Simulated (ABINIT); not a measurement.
# TaF3 (Pm-3m) in ABINIT: positron lifetime with PBEsol

Aim: the positron lifetime of TaF3 with PBEsol.

Program: ABINIT 10.8.3 (patched build). These are calculated values, not measurements. Logs are shortened: lines on timing, memory, paths and dates and some standing lists are left out, and cuts for length are marked. The log counts tension as positive stress, the text compression.

## (1) The crystal as given

Symmetry: Pm-3m, No. 221, cubic system. Conventional cell: a = 3.901 Å, b = 3.901 Å, c = 3.901 Å, α = 90.00°, β = 90.00°, γ = 90.00°. Around Ta (site symmetry m-3m) lie 6 F at 1.95 Å. F (site symmetry 4/mmm) has 2 Ta at 1.95 Å as nearest neighbours.

## (2) Positron lifetime, PBEsol

The input, run.abi:

```
# Datasets
ndtset 2

# Pseudopotentials
pp_dirpath "./"
pseudos "Ta.GGA_PBE-JTH.xml, F.GGA_PBE-JTH.xml"

# Structure
acell 7.3721995574 7.3721995574 7.3721995574
rprim
     1.0000000000     0.0000000000     0.0000000000
     0.0000000000     1.0000000000     0.0000000000
     0.0000000000     0.0000000000     1.0000000000
ntypat 2
znucl 73 9
natom 4
typat 1 2 2 2
xred
            0.0            0.0            0.0
            0.0            0.0            1/2
            0.0            1/2            0.0
            1/2            0.0            0.0

# Plane-wave basis
ecut 517.016339 eV
pawecutdg 38.0

# Exchange and correlation
ixc -116133

# SCF cycle
nstep 80

# Output
iomode 3
prteig 0
prtebands 0
prtwf 0

# Dataset 1: electrons
kptopt1 1
ngkpt1 5 5 5
nshiftk1 1
shiftk1 0.0 0.0 0.0
nband1 21
occopt1 3
tsmear1 0.05 eV
tolvrs1 1.0e-10
prtden1 1

# Dataset 2: positron in the electrons' density
positron2 1
ixcpositron2 1
getden2 1
kptopt2 0
nkpt2 1
kpt2 0.0 0.0 0.0
nband2 1
occopt2 2
occ2 1.0
posocc2 1.0
toldfe2 1.0e-7
nline2 10
nnsclo2 2
optforces2 0
optstress2 0
prtden2 0
```

Potentials or basis: JTH PAW PBE v2.0.

On the command line:

```sh
$ abinit run.abi > log 2>&1
```

run.abo:

```text
.Version 10.8.3 of ABINIT
 DATASET    1 : space group Pm -3 m (#221); Bravais cP (primitive cubic)
================================================================================
 Values of the parameters that define the memory need for DATASET  1.
     intxc =       0    ionmov =       0      iscf =      17    lmnmax =      18
     lnmax =       6     mgfft =      30  mpssoang =       3    mqgrid =    3001
     natom =       4  nloc_mem =       2    nspden =       1   nspinor =       1
    nsppol =       1      nsym =      48    n1xccc =       1    ntypat =       2
    occopt =       3   xclevel =       2
       mpw =        1595          nfft =       27000          nkpt =          10
 PAW method is used; the additional fine FFT grid is defined by:
   mgfftf=        45    nfftf =     91125
================================================================================
================================================================================

 DATASET    2 : space group Pm -3 m (#221); Bravais cP (primitive cubic)
================================================================================
 Values of the parameters that define the memory need for DATASET  2.
     intxc =       0    ionmov =       0      iscf =      17    lmnmax =      18
     lnmax =       6     mgfft =      30  mpssoang =       3    mqgrid =    3001
     natom =       4  nloc_mem =       2    nspden =       1   nspinor =       1
    nsppol =       1      nsym =      48    n1xccc =       1    ntypat =       2
    occopt =       2   xclevel =       2
       mpw =         788          nfft =       27000          nkpt =           1
 PAW method is used; the additional fine FFT grid is defined by:
   mgfftf=        45    nfftf =     91125
================================================================================
================================================================================

--------------------------------------------------------------------------------
------------- Echo of variables that govern the present computation ------------
--------------------------------------------------------------------------------
 -outvars: echo values of preprocessed input variables --------
            acell      7.3721995574E+00  7.3721995574E+00  7.3721995574E+00 Bohr
              amu      1.80947900E+02  1.89984032E+01
             ecut      1.90000000E+01 Hartree
           getden1          0
           getden2          1
              ixc     -116133
           jdtset        1    2
           kptopt1          1
           kptopt2          0
         kptrlatt        5    0    0      0    5    0      0    0    5
          kptrlen1     3.68609978E+01
          kptrlen2     3.00000000E+01
            natom           4
            nband1         21
            nband2          1
           ndtset           2
            ngfft          30      30      30
          ngfftdg          45      45      45
             nkpt1         10
             nkpt2          1
            nline1          4
            nline2         10
           nnsclo1          0
           nnsclo2          2
            nstep          80
             nsym          48
           ntypat           2
           occopt1          3
           occopt2          2
        optforces1          2
        optforces2          0
        optstress1          1
        optstress2          0
        pawecutdg      3.80000000E+01 Hartree
         positron1          0
         positron2          1
           prtden1          1
           prtden2          0
        prtebands           0
           prteig           0
            prtwf           0
           shiftk1     0.00000000E+00  0.00000000E+00  0.00000000E+00
           shiftk2     5.00000000E-01  5.00000000E-01  5.00000000E-01
          spgroup         221
           toldfe1     0.00000000E+00 Hartree
           toldfe2     1.00000000E-07 Hartree
           tolvrs1     1.00000000E-10
           tolvrs2     0.00000000E+00
           tsmear1     1.83746611E-03 Hartree
           tsmear2     1.00000000E-02 Hartree
            typat      1  2  2  2
           useylm           1
           xangst      0.0000000000E+00  0.0000000000E+00  0.0000000000E+00
                       0.0000000000E+00  0.0000000000E+00  1.9505999987E+00
                       0.0000000000E+00  1.9505999987E+00  0.0000000000E+00
                       1.9505999987E+00  0.0000000000E+00  0.0000000000E+00
            xcart      0.0000000000E+00  0.0000000000E+00  0.0000000000E+00
                       0.0000000000E+00  0.0000000000E+00  3.6860997787E+00
                       0.0000000000E+00  3.6860997787E+00  0.0000000000E+00
                       3.6860997787E+00  0.0000000000E+00  0.0000000000E+00
             xred      0.0000000000E+00  0.0000000000E+00  0.0000000000E+00
                       0.0000000000E+00  0.0000000000E+00  5.0000000000E-01
                       0.0000000000E+00  5.0000000000E-01  0.0000000000E+00
                       5.0000000000E-01  0.0000000000E+00  0.0000000000E+00
            znucl       73.00000    9.00000

================================================================================

 chkinp: Checking input parameters for consistency, jdtset=   1.

 chkinp: Checking input parameters for consistency, jdtset=   2.

================================================================================
== DATASET  1 ==================================================================

--- !DatasetInfo
iteration_state: {dtset: 1, }
[... 305 lines left out ...]
entropy   :   0.00000000E+00
fermie    :  -3.25654680E-01
cartesian_stress_tensor: null
pressure_GPa: null
xred      :
- [  0.0000E+00,   0.0000E+00,   0.0000E+00, Ta]
- [  0.0000E+00,   0.0000E+00,   5.0000E-01,  F]
- [  0.0000E+00,   5.0000E-01,   0.0000E+00,  F]
- [  5.0000E-01,   0.0000E+00,   0.0000E+00,  F]
cartesian_forces: null
force_length_stats: {min: null, max: null, mean: null, }
...

 Integrated electronic density in atomic spheres:
 ------------------------------------------------
 Atom  Sphere_radius  Integrated_density
    1        2.41973          0.02514992
    2        1.40289          0.00791569
    3        1.40289          0.00791569
    4        1.40289          0.00791569

--------------------------------------------------------------------------------
 Results for electron-positron annihilation:

2 computations of positron lifetime have been performed (with different enhancement factors).

########## Lifetime computation 1

 # Zero-positron density limit of Arponen and Pajanne provided by Boronski & Nieminen
   Ref.: Boronski and R.M. Nieminen, Phys. Rev. B 34, 3820 (1986)
 # Enhancement factor of Boronski & Nieminen
   Ref.: Boronski and R.M. Nieminen, Phys. Rev. B 34, 3820 (1986)

 Positron lifetime                         (ps)   =  2.84005232E+02
 Positron lifetime with IPM for core elec. (ps)   =  2.85774870E+02
 Annihilation rate                         (ns-1) =  3.52106189E+00
 Annihilation rate with IPM for core elec. (ns-1) =  3.49925800E+00

 Annihilation rate core/valence decomposition:
   Core    contribution to ann.rate          (ns-1) =  8.04834370E-02
   Valence contribution to ann.rate          (ns-1) =  3.44057845E+00
   Core    contribution to ann.rate with IPM (ns-1) =  5.10638018E-02
   Valence contribution to ann.rate with IPM (ns-1) =  3.44819420E+00

 Annihilation rate PAW decomposition:
   Plane-wave contribution to ann.rate          (ns-1) =  3.49190957E+00
   Plane-wave valence contribution to ann.rate  (ns-1) =  3.38612247E+00
   On-site core contribution to ann.rate        (ns-1) = -2.53036598E-02
   On-site valence contribution to ann.rate     (ns-1) =  5.44559852E-02
   Plane-wave contribution to ann.rate with IPM (ns-1) =  3.45069286E+00
   Plane-wave core contrb. to ann.rate with IPM (ns-1) =  5.22662266E-02

########## Lifetime computation 2

 # Zero-positron density limit of Arponen and Pajanne provided by Boronski & Nieminen
   Ref.: Boronski and R.M. Nieminen, Phys. Rev. B 34, 3820 (1986)
 # Enhancement factor of Boronski & Nieminen IN THE RPA LIMIT
   Ref.: Boronski and R.M. Nieminen, Phys. Rev. B 34, 3820 (1986)

 Positron lifetime                         (ps)   =  2.21402291E+02
 Positron lifetime with IPM for core elec. (ps)   =  2.22465035E+02
 Annihilation rate                         (ns-1) =  4.51666511E+00
 Annihilation rate with IPM for core elec. (ns-1) =  4.49508842E+00

 Annihilation rate core/valence decomposition:
   Core    contribution to ann.rate          (ns-1) =  7.97454092E-02
   Valence contribution to ann.rate          (ns-1) =  4.43691970E+00
   Core    contribution to ann.rate with IPM (ns-1) =  5.10638018E-02
   Valence contribution to ann.rate with IPM (ns-1) =  4.44402462E+00

 Annihilation rate PAW decomposition:
   Plane-wave contribution to ann.rate          (ns-1) =  4.48755139E+00
   Plane-wave valence contribution to ann.rate  (ns-1) =  4.38248304E+00
   On-site core contribution to ann.rate        (ns-1) = -2.53229330E-02
   On-site valence contribution to ann.rate     (ns-1) =  5.44366540E-02
   Plane-wave contribution to ann.rate with IPM (ns-1) =  4.44656514E+00
   Plane-wave core contrb. to ann.rate with IPM (ns-1) =  5.22662266E-02

      (*) IPM=Independent particle Model

================================================================================

 ----iterations are completed or convergence reached----

 Mean square residual over all n,k,spin=   24.020E-24; max=  24.020E-24
 reduced coordinates (array xred) for    4 atoms
       0.000000000000      0.000000000000      0.000000000000
       0.000000000000      0.000000000000      0.500000000000
       0.000000000000      0.500000000000      0.000000000000
       0.500000000000      0.000000000000      0.000000000000
 rms dE/dt=  0.0000E+00; max dE/dt=  0.0000E+00; dE/dt below (all hartree)
    1       0.000000000000      0.000000000000      0.000000000000
    2       0.000000000000      0.000000000000      0.000000000000
    3       0.000000000000      0.000000000000      0.000000000000
    4       0.000000000000      0.000000000000      0.000000000000

 cartesian coordinates (angstrom) at end:
    1      0.00000000000000     0.00000000000000     0.00000000000000
    2      0.00000000000000     0.00000000000000     1.95059999867932
    3      0.00000000000000     1.95059999867932     0.00000000000000
    4      1.95059999867932     0.00000000000000     0.00000000000000
 length scales=  7.372199557400  7.372199557400  7.372199557400 bohr
              =  3.901199997359  3.901199997359  3.901199997359 angstroms
 Fermi (or HOMO) energy (hartree) =  -0.32565   Average Vxc (hartree)=  -0.31552
 Eigenvalues (hartree) for nkpt=   1  k points:
 kpt#   1, nband=  1, wtk=  1.00000, kpt=  0.0000  0.0000  0.0000 (reduced coord)
  -0.32565

--- !EnergyTerms
iteration_state     : {dtset: 2, }
comment             : Components of total free energy in Hartree
kinetic             :  5.71285717726517E-02
local_psp           : -1.09227232235996E+00
PAW spherical_terms :  7.05878725792653E-03
positronic          : -1.02808496332939E+00
electronic          : -1.32056032974595E+02
electron_positron_interaction:  7.02430302396393E-01
total_energy        : -1.32381687635528E+02
total_energy_eV     : -3.60228923414517E+03
...

--- !EnergyTermsDC
iteration_state     : {dtset: 2, }
comment             : '"Double-counting" decomposition of free energy'
band_energy         : -3.25654680243043E-01
PAW spherical_terms :  0.00000000000000E+00
electron_positron_dc: -7.02430302396392E-01
positronic          : -1.02808498263944E+00
electronic          : -1.32056032974595E+02
electron_positron_interaction:  7.02430302396393E-01
total_energy_dc     : -1.32381687654838E+02
total_energy_dc_eV  : -3.60228923467062E+03
...

== END DATASET(S) ==============================================================
================================================================================

 -outvars: echo values of variables after computation  --------
            acell      7.3721995574E+00  7.3721995574E+00  7.3721995574E+00 Bohr
           etotal1    -1.3205603297E+02
           etotal2    -1.3238168765E+02
            fcart1    -0.0000000000E+00 -0.0000000000E+00 -0.0000000000E+00
                      -0.0000000000E+00 -0.0000000000E+00 -0.0000000000E+00
                      -0.0000000000E+00 -0.0000000000E+00 -0.0000000000E+00
                      -0.0000000000E+00 -0.0000000000E+00 -0.0000000000E+00
            fcart2     9.9999999999E+99  9.9999999999E+99  9.9999999999E+99
                       9.9999999999E+99  9.9999999999E+99  9.9999999999E+99
                       9.9999999999E+99  9.9999999999E+99  9.9999999999E+99
                       9.9999999999E+99  9.9999999999E+99  9.9999999999E+99
           strten1    -6.4155728307E-04 -6.4155728307E-04 -6.4155728307E-04
                       0.0000000000E+00  0.0000000000E+00  0.0000000000E+00
           strten2     9.9999999999E+99  9.9999999999E+99  9.9999999999E+99
                       9.9999999999E+99  9.9999999999E+99  9.9999999999E+99
           xangst      0.0000000000E+00  0.0000000000E+00  0.0000000000E+00
                       0.0000000000E+00  0.0000000000E+00  1.9505999987E+00
                       0.0000000000E+00  1.9505999987E+00  0.0000000000E+00
                       1.9505999987E+00  0.0000000000E+00  0.0000000000E+00
             xred      0.0000000000E+00  0.0000000000E+00  0.0000000000E+00
                       0.0000000000E+00  0.0000000000E+00  5.0000000000E-01
                       0.0000000000E+00  5.0000000000E-01  0.0000000000E+00
                       5.0000000000E-01  0.0000000000E+00  0.0000000000E+00
 Calculation completed.
```

Run time: 18 s. Hardware: 1 thread of Arm Neoverse V2, shared host; peak memory 0.09 GiB.

Results:

| Item | Value |
| --- | --- |
| Free energy | -3593.4277 eV |
| Band gap on the k mesh | none (metal or under the smearing width) |
| Positron lifetime, one positron a cell | 284 ps |
| Positron lifetime, core in the independent-particle model | 222 ps |
| Positron lifetime | 221 ps |

Caveat: the cutoff is too short for stress, so the log's stress isn't used; the PAW basis is incomplete for the positron; the PAW data sets were made with another functional, which shifts forces and pressure a little; the atomic spheres overlap.
